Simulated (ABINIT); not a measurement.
# TePb (Fm-3m) in ABINIT: a series of runs, part 2 of 2

ABINIT 10.8.3 (patched build). Earlier steps stand in the parts before.

## Step 4: Band structure, LDA-VWN

Input file run.abi:

```
ndtset 2

pp_dirpath "./"
pseudos "Pb.LDA_PW-JTH_sp.xml, Te.LDA_PW-JTH.xml"

acell 4.56932402 4.56932402 4.56932402 Angstrom
rprim
     0.0000000000     0.7071067812     0.7071067812
     0.7071067812     0.0000000000     0.7071067812
     0.7071067812     0.7071067812     0.0000000000
ntypat 2
znucl 82 52
natom 2
typat 1 2
xred
     0.0000000000     0.0000000000     0.0000000000
     0.5000000000     0.5000000000     0.5000000000

ecut 408.170794 eV
pawecutdg 30.0

ixc -1007

occopt 3
tsmear 0.05 eV

nstep 100

iomode 3
prtwf 0
prteig 0
prtebands 0
enunit 2
prtden1 1

kptopt1 1
ngkpt1 7 7 7
nshiftk1 1
shiftk1 0.0 0.0 0.0
nband1 9
tolvrs1 1.0e-9

iscf2 -2
getden2 1
nband2 13
nbdbuf2 2
tolwfr2 1.0e-12
kptopt2 -9
ndivsm2 6
prteig2 1
prtvol2 -3
kptbounds2
     0.0000000000     0.0000000000     0.0000000000
     0.5000000000     0.0000000000     0.5000000000
     0.5000000000     0.2500000000     0.7500000000
     0.3750000000     0.3750000000     0.7500000000
     0.0000000000     0.0000000000     0.0000000000
     0.5000000000     0.5000000000     0.5000000000
     0.6250000000     0.2500000000     0.6250000000
     0.5000000000     0.2500000000     0.7500000000
     0.5000000000     0.5000000000     0.5000000000
     0.3750000000     0.3750000000     0.7500000000
```

Potentials or basis: JTH PAW LDA v2.0 sp.

The run is started by

```
> abinit run.abi > log 2>&1
```

run.abo:

```text
.Version 10.8.3 of ABINIT
 DATASET    1 : space group Fm -3 m (#225); Bravais cF (face-center cubic)
================================================================================
 Values of the parameters that define the memory need for DATASET  1.
     intxc =       0    ionmov =       0      iscf =      17    lmnmax =      13
     lnmax =       5     mgfft =      32  mpssoang =       3    mqgrid =    3001
     natom =       2  nloc_mem =       2    nspden =       1   nspinor =       1
    nsppol =       1      nsym =      48    n1xccc =       1    ntypat =       2
    occopt =       3   xclevel =       1
       mpw =        1279          nfft =       32768          nkpt =          20
 PAW method is used; the additional fine FFT grid is defined by:
   mgfftf=        45    nfftf =     91125
================================================================================
================================================================================

 DATASET    2 : space group Fm -3 m (#225); Bravais cF (face-center cubic)
[... 1595 lines left out ...]
 -14.64284  -12.33819   -8.38540   -6.55006   -6.36693   -0.71087   -0.52397    0.85559
   1.65236    4.37037    4.67087    5.50201    5.73618

== END DATASET(S) ==============================================================
================================================================================

 -outvars: echo values of variables after computation  --------
            acell      8.6347709783E+00  8.6347709783E+00  8.6347709783E+00 Bohr
           etotal1    -1.2234655007E+01
            fcart1    -0.0000000000E+00 -0.0000000000E+00 -0.0000000000E+00
                      -0.0000000000E+00 -0.0000000000E+00 -0.0000000000E+00
            rprim      0.0000000000E+00  7.0710678120E-01  7.0710678120E-01
                       7.0710678120E-01  0.0000000000E+00  7.0710678120E-01
                       7.0710678120E-01  7.0710678120E-01  0.0000000000E+00
           strten1     5.8056245815E-05  5.8056245815E-05  5.8056245815E-05
                       0.0000000000E+00  0.0000000000E+00  0.0000000000E+00
           xangst      0.0000000000E+00  0.0000000000E+00  0.0000000000E+00
                       3.2310000000E+00  3.2310000000E+00  3.2310000000E+00
             xred      0.0000000000E+00  0.0000000000E+00  0.0000000000E+00
                       5.0000000000E-01  5.0000000000E-01  5.0000000000E-01
 Calculation completed.
```

What came out:

| Item | Value |
| --- | --- |
| Free energy | -332.9219 eV |
| Pressure | -1.7 GPa |
| Band gap along the path | 0.66 eV, direct |
| Valence electrons inside the program's atomic spheres | Pb 2.58; Te 3.13 |

Levels at the corners of the path, in eV from the Fermi level:
| point | band 1 | band 2 | band 3 | band 4 | band 5 | band 6 | band 7 | band 8 | band 9 | band 10 |
| --- | --- | --- | --- | --- | --- | --- | --- | --- | --- | --- |
| Γ | -12.44 | -6.11 | -1.65 | -1.65 | -1.65 | 3.73 | 3.73 | 3.73 | 5.40 | 5.40 |
| X | -10.85 | -7.79 | -4.86 | -3.13 | -3.13 | 2.92 | 5.10 | 5.10 | 6.27 | 8.54 |
| W | -10.67 | -8.46 | -4.14 | -4.14 | -0.70 | 1.24 | 4.89 | 4.89 | 6.41 | 6.41 |
| K | -10.74 | -8.43 | -4.48 | -2.64 | -2.46 | 3.20 | 3.38 | 4.76 | 5.56 | 8.28 |
| Γ | -12.44 | -6.11 | -1.65 | -1.65 | -1.65 | 3.73 | 3.73 | 3.73 | 5.40 | 5.40 |
| L | -11.00 | -9.03 | -1.22 | -1.22 | -0.37 | 0.28 | 0.84 | 0.84 | 7.72 | 8.79 |
| U | -10.74 | -8.43 | -4.48 | -2.64 | -2.46 | 3.20 | 3.38 | 4.76 | 5.56 | 8.28 |
| W | -10.67 | -8.46 | -4.14 | -4.14 | -0.70 | 1.24 | 4.89 | 4.89 | 6.41 | 6.41 |
| L | -11.00 | -9.03 | -1.22 | -1.22 | -0.37 | 0.28 | 0.84 | 0.84 | 7.72 | 8.79 |
| K | -10.74 | -8.43 | -4.48 | -2.64 | -2.46 | 3.20 | 3.38 | 4.76 | 5.56 | 8.28 |

Caveat: this odd mesh misses L, where the gap lies, so gap, dielectric constants and Born charges aren't listed; spin-orbit coupling is left out, which moves the levels of the heavy elements; this set keeps more shells in the core, which shifts pressures and gaps.

## Step 5: Equation of state, PBE

Input file run.abi:

```
# Datasets: one volume each
ndtset 7
getwfk -1
scalecart1 3*0.9795861087
scalecart2 3*0.9864848297
scalecart3 3*0.9932883884
scalecart4 3*1.0000000000
scalecart5 3*1.0066227096
scalecart6 3*1.0131594038
scalecart7 3*1.0196128224

# Pseudopotentials
pp_dirpath "./"
pseudos "Pb.GGA_PBE-JTH_sp.xml, Te.GGA_PBE-JTH.xml"

# Structure
acell 3*1.0
rprim
     0.0000000000     6.1057051087     6.1057051087
     6.1057051087     0.0000000000     6.1057051087
     6.1057051087     6.1057051087     0.0000000000
ntypat 2
znucl 82 52
natom 2
typat 1 2
xred
     0.0000000000     0.0000000000     0.0000000000
     0.5000000000     0.5000000000     0.5000000000

# Plane-wave basis
ecut 15.0
pawecutdg 30.0

# k points
kptopt 1
ngkpt 7 7 7
nshiftk 1
shiftk 0.0 0.0 0.0

# Exchange and correlation
ixc 11

# Bands and occupations
nband 9
occopt 3
tsmear 0.00183747

# SCF cycle
nstep 100
tolvrs 1.0e-9

# Output
iomode 3
prtwf 1
prtden 0
prteig 0
prtebands 0
```

Potentials or basis: JTH PAW PBE v2.0 sp.

The run is started by

```
> abinit run.abi > log 2>&1
```

Results (log left out):

| Item | Value |
| --- | --- |
| Equilibrium volume | 35.44 Å³/atom |
| Bulk modulus | 39 GPa |
| Pressure derivative of the bulk modulus | 4.7 |

Energy against volume, from the lowest point:
```
volume (Å³/atom)  energy (meV/atom)
          31.706              59.34
          32.380              38.17
          33.055              22.19
          33.730              10.83
          34.404               3.62
          35.079               0.14
          35.753               0.00
```

Caveat: pressures at fixed basis lie under the slope of the energies; this odd mesh misses L, where the gap lies, so gap, dielectric constants and Born charges aren't listed; this set keeps more shells in the core, which shifts pressures and gaps.

## Step 6: Band structure, RPBE

Input file run.abi:

```
# Datasets: ground state, then fixed potential
ndtset 2

# Pseudopotentials
pp_dirpath "./"
pseudos "Pb.GGA_PBE-JTH_sp.xml, Te.GGA_PBE-JTH.xml"

# Structure
acell 3*1.0
rprim
     0.0000000000     6.1057051087     6.1057051087
     6.1057051087     0.0000000000     6.1057051087
     6.1057051087     6.1057051087     0.0000000000
ntypat 2
znucl 82 52
natom 2
typat 1 2
xred
     0.0000000000     0.0000000000     0.0000000000
     0.5000000000     0.5000000000     0.5000000000

# Plane-wave basis
ecut 15.0
pawecutdg 30.0

# Exchange and correlation
ixc 15

# Bands and occupations
occopt 3
tsmear 0.00183747

# SCF cycle
nstep 100

# Output
iomode 3
prtwf 0
prteig 0
prtebands 0
enunit 1
prtden1 1
prtvha1 1
prtvclmb1 1
prtpot1 1

# Dataset 1
kptopt1 1
ngkpt1 7 7 7
nshiftk1 1
shiftk1 0.0 0.0 0.0
nband1 9
tolvrs1 1.0e-9

# Dataset 2: bands along G-X-W-K-G-L-U-W-L-K
iscf2 -2
getden2 1
nband2 13
nbdbuf2 2
tolwfr2 1.0e-12
kptopt2 -9
ndivsm2 5
prteig2 1
kptbounds2
     0.0000000000     0.0000000000     0.0000000000
     0.5000000000     0.0000000000     0.5000000000
     0.5000000000     0.2500000000     0.7500000000
     0.3750000000     0.3750000000     0.7500000000
     0.0000000000     0.0000000000     0.0000000000
     0.5000000000     0.5000000000     0.5000000000
     0.6250000000     0.2500000000     0.6250000000
     0.5000000000     0.2500000000     0.7500000000
     0.5000000000     0.5000000000     0.5000000000
     0.3750000000     0.3750000000     0.7500000000
```

Potentials or basis: JTH PAW PBE v2.0 sp.

The run is started by

```
> abinit run.abi > log 2>&1
```

The run converged. Its results:

| Item | Value |
| --- | --- |
| Free energy | -325.7945 eV |
| Pressure | 3.7 GPa |
| Band gap along the path | 0.80 eV, direct |
| Valence electrons inside the program's atomic spheres | Pb 2.55; Te 3.13 |

Levels at the corners of the path, in eV from the Fermi level:
| point | band 3 | band 4 | band 5 | band 6 | band 7 | band 8 |
| --- | --- | --- | --- | --- | --- | --- |
| Γ | -1.76 | -1.76 | -1.76 | 3.76 | 3.76 | 3.76 |
| X | -4.93 | -3.22 | -3.22 | 2.89 | 5.13 | 5.13 |
| W | -4.22 | -4.22 | -0.81 | 1.27 | 4.87 | 4.87 |
| K | -4.55 | -2.74 | -2.52 | 3.20 | 3.36 | 4.74 |
| Γ | -1.76 | -1.76 | -1.76 | 3.76 | 3.76 | 3.76 |
| L | -1.36 | -1.36 | -0.44 | 0.36 | 0.84 | 0.84 |
| U | -4.55 | -2.74 | -2.52 | 3.20 | 3.36 | 4.74 |
| W | -4.22 | -4.22 | -0.81 | 1.27 | 4.87 | 4.87 |
| L | -1.36 | -1.36 | -0.44 | 0.36 | 0.84 | 0.84 |
| K | -4.55 | -2.74 | -2.52 | 3.20 | 3.36 | 4.74 |

Caveat: this odd mesh misses L, where the gap lies, so gap, dielectric constants and Born charges aren't listed; the PAW data sets were made with another functional, which shifts forces and pressure a little; spin-orbit coupling is left out, which moves the levels of the heavy elements; this set keeps more shells in the core, which shifts pressures and gaps.

## Step 7: Overview

| task | level | potentials or basis | cutoff (eV) | fine-grid cutoff | pressure (GPa) |
| --- | --- | --- | --- | --- | --- |
| band structure | PBE | JTH PAW PBE v2.0 | 599 | 1197.3 eV | 2.1 |
| equation of state | RPBE | JTH PAW PBE v2.0 | 463 | 925.187 eV | - |
| band structure | LDA-VWN | JTH PAW LDA v2.0 sp | 408 | 816.342 eV | -1.7 |
| equation of state | PBE | JTH PAW PBE v2.0 sp | 408 | 816.342 eV | - |
| band structure | RPBE | JTH PAW PBE v2.0 sp | 408 | 816.342 eV | 3.7 |

Alike in all rows: no spin polarisation; cell as given; k mesh 7 × 7 × 7; smearing fermi-dirac 0.05 eV.

Caveats: spin-orbit coupling is left out, which moves the levels of the heavy elements (some runs); this set keeps more shells in the core, which shifts pressures and gaps (some runs); pressures at fixed basis lie under the slope of the energies (some runs); the PAW data sets were made with another functional, which shifts forces and pressure a little (some runs); the minimum lies near or beyond the end of the volumes run (some runs).

Total energies depend on the potentials used, so only differences within one code and one set of settings carry meaning.

## Step 8: Against experiment

Step 2. Measured gap of TePb: 0.19 eV (direct; 4.2 K; a printed reference work, monograph). This calculation gives 0.71 eV (+0.52 eV). Spin-orbit coupling on Pb, Te is left out. The value is that of PBE, without temperature or zero-point motion.

Step 4. A measured gap of TePb is 0.19 eV (direct; 4.2 K; a printed reference work, monograph); the calculated 0.66 eV misses it by +0.47 eV. Spin-orbit coupling on Pb, Te is left out. The value is that of LDA-VWN, without temperature or zero-point motion.

Step 6. Against the measured gap of TePb, 0.19 eV (direct; 4.2 K; a printed reference work, monograph), the calculated 0.80 eV is off by +0.61 eV. Spin-orbit coupling on Pb, Te is left out. The value is that of RPBE, without temperature or zero-point motion.
